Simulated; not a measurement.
The cell is COD entry 4343683, as deposited and not checked against the literature; nothing was relaxed. The listed cell was then made from it by scaling, straining or moving an atom.

An input for ScCl: DFT, PBEsol, all-electron PAW with datasets made for the crystal, scalar-relativistic.

Command: `dft run input.yaml --threads 1 --pin off --max-ram 4096MiB --backend cpu --events-out ev --progress --plain --runs-dir out` The run took 51 s on 1 thread of Arm Neoverse V2, on a shared host, peak memory 0.97 GiB.

```yaml
crystal:
  lattice:
    - [1.7017708005, 0.9825178297, 8.90333]
    - [-1.7017708005, 0.9825178297, 8.90333]
    - [0.0, -1.9650356595, 8.90333]
  atoms:
    - { symbol: Sc, position: [0.2137, 0.2137, 0.2137] }
    - { symbol: Sc, position: [0.7863, 0.7863, 0.7863] }
    - { symbol: Cl, position: [0.3914, 0.3914, 0.3914] }
    - { symbol: Cl, position: [0.6086, 0.6086, 0.6086] }
kpoints:
  mp_grid: { grid: [10, 10, 10] }
scf:
  occupations: { method: fermi_dirac, width: 0.02 }
hamiltonian:
  xc: pbesol
  pseudopotentials: { kind: all_electron, datasets: crystal }
output:
  forces: true
  stress: true
  eigenvalues: true
  efg: { contact_densities: true }
```

The results part of the log:

```
SCF 1 converged in 13 iterations: F = -66626.673857 eV  dr2 = 5.65e-8
  Residual-converged pass: ⟨swp⟩=3.1  Hψ=5507  notcnv=0  max |occ|·‖R‖ = 6.7e-6 eV (tolerance 6.7e-6 eV)  dr2=5.65e-8  dr2_onsite=6.19e-8  max |Δocc| = 7.0e-11
  greatest PAW one-centre occupation: 0.999 electrons in one spin orbital (limit 2), on the Sc atom at site 1 (counted from 0), in its partial waves of l = 0
SCF converged after 13 iterations
Free energy (F): -66626.673857 eV
Harris-Foulkes:  -66626.673857 eV  (|F-HF|=5.18e-8)
Internal energy: -66626.654669 eV  (E = F + TS)
E sigma→0 (E₀):  -66626.664263 eV
Entropy (-TS):   -0.019188 eV (-4.797 meV/atom)
Past the cutoff: the bands carry plane waves up to 1.75 times it, of which those up to 1.5 times it add -0.000375 eV an atom, each by itself; the spheres take 0.000216 eV an atom off the energy for waves past 1.75 times it
By the cutoff:   a pressure is off by up to 0.006 GPa (1.2 times the spheres' own share and the shells' term, over an atom's volume, and 0.004 GPa: a bound that held against runs at twice the plane waves)
Past the cutoffs: a stress includes 0.0015 GPa for waves and charges beyond them, in addition to the slope of what the spheres take
In the spheres:  the bands' charges fall short by 4.0e-7 e at most (sound up to 1e-3)
Fermi energy:    8.255468 eV
--- Per-component energies (eV) ---
  The terms above E_closure are by the made datasets' own strengths, without shells solved beside the bands.
--- Forces (eV/Å), atoms counted from 1 ---
  atom   1  Sc     0.00000000    -0.00000000     0.24238574
  atom   2  Sc     0.00000000     0.00000000    -0.24238574
  atom   3  Cl     0.00000000    -0.00000000     0.18378330
  atom   4  Cl     0.00000000     0.00000000    -0.18378330
  max |Σ_I F_I| component: 2.78e-17 eV/Å
--- Stress (GPa, compression-positive) ---
        0.876055       0.000000       0.000000
        0.000000       0.876055       0.000000
        0.000000       0.000000      -0.131360
  P = ⅓ Tr σ = 0.5402 GPa (5.402 kbar)
--- PAW observables at the nuclei: V_zz in 10²¹ V/m², potentials from the cell's mean, atoms counted from 1 ---
  atom   1  Sc V_zz =    -2.043906   η = 0.0000   by run symmetry: allowed
            electrostatic potential = -2365.417987 V   contact ρ = 48472.746100 e/Å³
  atom   2  Sc V_zz =    -2.043906   η = 0.0000   by run symmetry: allowed
            electrostatic potential = -2365.417987 V   contact ρ = 48472.746100 e/Å³
  atom   3  Cl V_zz =    +1.268368   η = 0.0000   by run symmetry: allowed
            electrostatic potential = -1774.020660 V   contact ρ = 24042.743008 e/Å³
  atom   4  Cl V_zz =    +1.268368   η = 0.0000   by run symmetry: allowed
            electrostatic potential = -1774.020660 V   contact ρ = 24042.743008 e/Å³
--- Band table (eV; the first three rows and the last of 116) ---
  k-point 0: bands = ["-41.0762", "-41.0377", "-19.9093", "-19.7054", "-19.7054", "-19.6913", "-19.6658", "-19.6658", "-8.6373", "-8.4317", "1.9597", "3.1656", "4.6541", "4.6541", "4.7490", "4.7490", "6.0899", "8.4575", "9.7921", "9.7921", "9.8331", "10.2644", "10.2644", "10.6450", "10.6450", "11.5698"]
  k-point 1: bands = ["-41.0729", "-41.0361", "-19.9006", "-19.7442", "-19.7119", "-19.6892", "-19.6735", "-19.6694", "-8.5808", "-8.3848", "2.0738", "3.2256", "4.3126", "4.3557", "4.5896", "4.6975", "6.2816", "8.3947", "9.5582", "9.8286", "9.8959", "10.2894", "10.3511", "10.6718", "10.7555", "11.4792"]
  k-point 2: bands = ["-41.0641", "-41.0321", "-19.8797", "-19.8090", "-19.7447", "-19.7284", "-19.6792", "-19.6664", "-8.4283", "-8.2593", "2.3698", "3.3384", "3.5334", "3.6200", "4.4320", "4.5572", "6.5878", "8.2693", "9.0831", "9.8451", "9.9773", "10.4202", "10.6135", "10.8653", "11.0062", "11.6739"]
  k-point 115: bands = ["-41.0762", "-41.0377", "-19.9091", "-19.7054", "-19.7054", "-19.6914", "-19.6658", "-19.6658", "-8.6217", "-8.4485", "2.2210", "2.7411", "4.6837", "4.6837", "4.7185", "4.7185", "6.5508", "8.1015", "9.7731", "9.7731", "9.8758", "10.2982", "10.2982", "10.6340", "10.6340", "11.5755"]
```
